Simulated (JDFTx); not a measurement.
Crystal: HfRu.

```
Hf Ru
1.0
     3.23300    0.00000    0.00000
     0.00000    3.23300    0.00000
     0.00000    0.00000    3.23300
Hf Ru
1 1
Direct
  0.00000 0.00000 0.00000
  0.50000 0.50000 0.50000
```

```yaml
Program: JDFTx 1.7.0 (patched build)
Task: single point
Functional: PBE
Potentials_or_basis: PseudoDojo-SR-PBE-0.5-standard
Cutoff: 1143 eV
Density_cutoff: 9143 eV
k_mesh: 8 × 8 × 8
Occupations: fermi-dirac, width 0.05 eV
Spin: no spin polarisation
```

On this cell: pressure 2.8 GPa; largest force zero by symmetry; band gap on the k mesh none (metal or under the smearing width).

The same run follows on a disturbed copy (atoms moved at random, drawn with an rms of 0.05 Å):

```
CELL_PARAMETERS angstrom
3.23300 0.00000 0.00000
0.00000 3.23300 0.00000
0.00000 0.00000 3.23300
ATOMIC_POSITIONS crystal
Hf 0.99472 0.98927 0.01370
Ru 0.49172 0.50262 0.49955
```

**Question.** What does the disturbed cell give?

**Answer.** The energy (extrapolated to zero smearing) moves by +6.8 meV/atom; pressure 3.0 GPa; largest force 0.430 eV/Å; band gap on the k mesh none (metal or under the smearing width).

Forces in eV/Å, atoms in the order of the input:
```
Hf  -0.066  0.291 -0.309
Ru   0.065 -0.292  0.309
```

Stress tensor (GPa, compression positive):
```
 3.08 -0.03  0.03
-0.03  3.01 -0.12
 0.03 -0.12  3.01
```

Caveats: the empty levels aren't tightly converged.

Time and hardware: of two timed runs behind this (PBE single point; inputs of 2 atoms), the shorter took 68 s of wall time and the longer 7.9 min, on one thread of Intel Xeon Platinum 8488C (Sapphire Rapids). Launch command: `jdftx -c 1 -i HfRu.in -o HfRu.out`. The hosts were shared with other jobs, which can slow a run.
